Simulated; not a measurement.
# What moves the field gradients of Li3PO4?

Cell of run 1: a Materials Project structure (computed, not necessarily an observed phase), atoms as given.

```cif
data_Li3PO4
_symmetry_space_group_name_H-M 'Pmn2_1'
_symmetry_Int_Tables_number 31
_cell_length_a 6.0575
_cell_length_b 5.2020
_cell_length_c 4.8134
_cell_angle_alpha 90.000
_cell_angle_beta 90.000
_cell_angle_gamma 90.000
loop_
_atom_site_label
_atom_site_type_symbol
_atom_site_symmetry_multiplicity
_atom_site_Wyckoff_symbol
_atom_site_fract_x
_atom_site_fract_y
_atom_site_fract_z
Li1 Li 2 a 0.0000 0.8421 0.5097
Li3 Li 4 b 0.2515 0.3277 0.5091
P P 2 a 0.5000 0.8254 0.5010
O9 O 4 b 0.7913 0.3132 0.1079
O10 O 2 a 0.5000 0.1065 0.6031
O11 O 2 a 0.5000 0.8198 0.1811
```

One atom of each set is listed.

All runs are DFT with the program (plane waves and PAW, scalar-relativistic unless spin–orbit coupling is named, Γ-centred meshes, Fermi–Dirac smearing where given) in this cell.

Run 1: PBE, atoms as given; 420 eV, 4×4×4 k-points, smearing 0.02 eV.
Run 2: r2SCAN, atoms as given; 500 eV, 4×4×4 k-points, smearing 0.02 eV.
Run 3: PBE, gradients read without the response of the cores, atoms as given; 420 eV, 4×4×4 k-points, smearing 0.02 eV.

```csv
run,P V_zz (η),O9 V_zz (η),O10 V_zz (η),O11 V_zz (η)
1,0.11 (0.77),8.36 (0.02),8.45 (0.12),8.37 (0.10)
2,0.11 (0.70),8.55 (0.02),8.63 (0.13),8.56 (0.11)
3,?,?,?,?
```

V_zz in 10²¹ V/m²; 4 of the 6 sets of like atoms are followed.

Problem. Estimate the row of run 3.

Solution. P: -0.10 (0.99); O9: 8.62 (0.02); O10: 8.71 (0.12); O11: 8.64 (0.10). It lies nearest to run 2, from whose tensors on these sites it differs by 0.08 at most (largest principal value of the difference, on O10). Taken one at a time, the response of the cores moves the tensors on these sites by up to 0.26 (largest principal value of the change, on O10), the functional (r2SCAN with its higher cutoff) by 0.19 (O9). On some sites the largest principal value moves to another axis from run to run, and the sign of V_zz can flip with it. On P η is near 1, so the change of sign is little more than a relabelling of axes.

In runs 1, 3 the atoms aren't at the calculated equilibrium (largest force 0.71, 0.71 eV/Å). The cell isn't the equilibrium one in runs 1, 3 (calculated pressure 6, 6 GPa), and the entry's cell may itself be off.

Run times: 3 timed runs behind this (inputs of 16 atoms) took 32 to 78 s of wall time each, on one thread of Arm Neoverse V1. Launch command: `dft run input.yaml --threads 1 --pin off --max-ram 2560MiB --backend cpu --events-out ev --progress --plain --runs-dir out`. The hosts were shared, so the times are rough. The program was a development build.
